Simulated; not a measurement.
All numbers below come from DFT PBE, scalar-relativistic, plane waves, PAW, and for the lanthanide a 4f-in-core norm-conserving potential. Settings: cutoff 690 eV, Γ-centred meshes spaced at most about 0.3 Å⁻¹ (2π included), Gaussian smearing. No spin polarisation.

Temperature and zero-point effects are left out.

Two forms of Tm2Te3 were relaxed alike.

A.

```cif
data_structure
_symmetry_space_group_name_H-M 'P-3m1'
_symmetry_Int_Tables_number 164
_cell_length_a 4.3302
_cell_length_b 4.3302
_cell_length_c 11.2969
_cell_angle_alpha 90.000
_cell_angle_beta 90.000
_cell_angle_gamma 120.000
_cell_volume 183.45
loop_
_atom_site_label
_atom_site_type_symbol
_atom_site_symmetry_multiplicity
_atom_site_Wyckoff_symbol
_atom_site_fract_x
_atom_site_fract_y
_atom_site_fract_z
_atom_site_occupancy
Tm1 Tm 2 d 0.33333 0.66667 0.32380 1
Te1 Te 1 b 0.00000 0.00000 0.50000 1
Te2 Te 2 d 0.33333 0.66667 0.81432 1
```

B.

```cif
data_structure
_symmetry_space_group_name_H-M 'R-3m:H'
_symmetry_Int_Tables_number 166
_cell_length_a 4.3282
_cell_length_b 4.3282
_cell_length_c 33.0345
_cell_angle_alpha 90.000
_cell_angle_beta 90.000
_cell_angle_gamma 120.000
_cell_volume 535.94
loop_
_atom_site_label
_atom_site_type_symbol
_atom_site_symmetry_multiplicity
_atom_site_Wyckoff_symbol
_atom_site_fract_x
_atom_site_fract_y
_atom_site_fract_z
_atom_site_occupancy
Tm1 Tm 6 c 0.33333 0.66667 0.27305 1
Te1 Te 6 c 0.00000 0.00000 0.22574 1
Te2 Te 3 a 0.00000 0.00000 0.00000 1
```

**Question.** Which is lower in energy, and by how much?

**Answer.** They are level within the accuracy (1 meV/atom apart, with B the lower in these runs). A has space group P-3m1 (No. 164), 36.7 Å³/atom and a gap of 1.10 eV on its mesh; B has the tetradymite type, space group R-3m (No. 166), 35.7 Å³/atom and a gap of 1.08 eV. Counting Te atoms around Tm (those within 1.25 times the shortest such distance or 1.15 times the sum of covalent radii, 1.27 where that leaves under three), A and B both have Tm 6. Both come from invented guesses. The lowest form computed isn't among them: it has space group Fddd (No. 70), 34.0 Å³/atom, is reached from a Materials Project cell (its symmetry changed) and lies 63 meV/atom below the best shown.

Weakly bound directions are ill-defined at this level, which has no dispersion term (P-3m1, R-3m), and this can change margins and order among such cells. Spin–orbit coupling, which can matter for Te, is left out. Kohn–Sham gaps at this level usually fall short of measured ones. The missing spin–orbit coupling can work the other way here. Cells relaxed within their symmetry can be saddle points. Some candidate types were left out of the draw beforehand, so a known form may be missing.

The lanthanide is trivalent by construction, without f bands, f moments or other valences.
